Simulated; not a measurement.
## KCl with a K vacancy: Gradients around a point defect

Defect: a K vacancy, cell charge -1, 53 atoms; a supercell of KCl (rock salt type, Fm-3m) built from a COD entry, with the ions relaxed around the defect (PBE).

Space group Fm-3m (No. 225); a = 18.8788 Å.

```csv
site,Wyckoff,site symmetry,x,y,z
K1,48h,m.m2,0.1638,0.1638,0.0000
K4,32f,.3m,0.3335,0.1665,0.1665
K14,24e,4m.m,0.5000,0.5000,0.3347
Cl27,32f,.3m,0.1676,0.1676,0.1676
Cl29,24e,4m.m,0.5000,0.5000,0.1749
Cl31,48i,m.m2,0.5000,0.3327,0.3327
Cl40,4b,m-3m,0.5000,0.5000,0.5000
```

One atom of each set is listed; the run and its k-mesh use a cell of 53 atoms with edges of 13.35, 13.35, 13.35 Å.

The vacancy sits at fractional position (0.0000, 0.0000, 0.0000).

The numbers come from a DFT calculation (PBE, plane waves and PAW, scalar-relativistic, 420 eV cutoff, Γ-centred 2×2×2 k-points, Fermi–Dirac smearing 0.01 eV, cell charge -1).

C_Q = eQV_zz/h, which is 24.18 MHz for Q = 1 b and V_zz = 10²¹ V/m²; η = (V_xx − V_yy)/V_zz.

Moments used: Q(35Cl) = -81.12 mb; Q(39K) = 60.30 mb.

Problem. What gradients do the nuclei at and around the defect feel?

Solution. The run is not spin-polarised.

```json
{"site": "Cl29", "atoms alike": "6", "distance (Å)": "3.30", "V_zz (10²¹ V/m²)": "-1.61", "η": "0.00", "C_Q (MHz)": "3.16"}
{"site": "K1", "atoms alike": "12", "distance (Å)": "4.37", "V_zz (10²¹ V/m²)": "0.37", "η": "0.85", "C_Q (MHz)": "0.544"}
{"site": "Cl27", "atoms alike": "8", "distance (Å)": "5.48", "V_zz (10²¹ V/m²)": "0.018", "η": "0.00", "C_Q (MHz)": "-0.035"}
{"site": "K14", "atoms alike": "6", "distance (Å)": "6.32", "V_zz (10²¹ V/m²)": "-0.75", "η": "0.00", "C_Q (MHz)": "-1.09"}
{"site": "Cl31", "atoms alike": "12", "distance (Å)": "7.03", "V_zz (10²¹ V/m²)": "-0.30", "η": "0.23", "C_Q (MHz)": "0.590"}
{"site": "K4", "atoms alike": "8", "distance (Å)": "7.71", "V_zz (10²¹ V/m²)": "0.019", "η": "0.00", "C_Q (MHz)": "0.028"}
{"site": "Cl40", "atoms alike": "1", "distance (Å)": "9.44", "V_zz (10²¹ V/m²)": "0.00", "η": "–", "C_Q (MHz)": "0"}
```

In the pure host every site is cubic and has no gradient, so all of these come from the defect and its images; values under about 0.05 can also be noise of the relaxation.

The defect repeats with the cell of 53 atoms, so it feels its images. Cl31, K4 and Cl40 lie about as near to a second image as to the first, so V_zz and η there (zeros too) aren't those beside a lone defect. A uniform background compensates the cell's charge. Where η is near 1 the sign of V_zz means little.

Time and hardware: the run behind this (53 atoms in its input) took 69 s (wall time) on 4 threads of Arm Neoverse V2, with a peak memory of 6.1 GiB. Launch command: `dft run input.yaml --threads 4 --pin off --max-ram 8192MiB --backend cpu --events-out ev --progress --plain --runs-dir out`. The machine was shared with other jobs. The program was a development build.
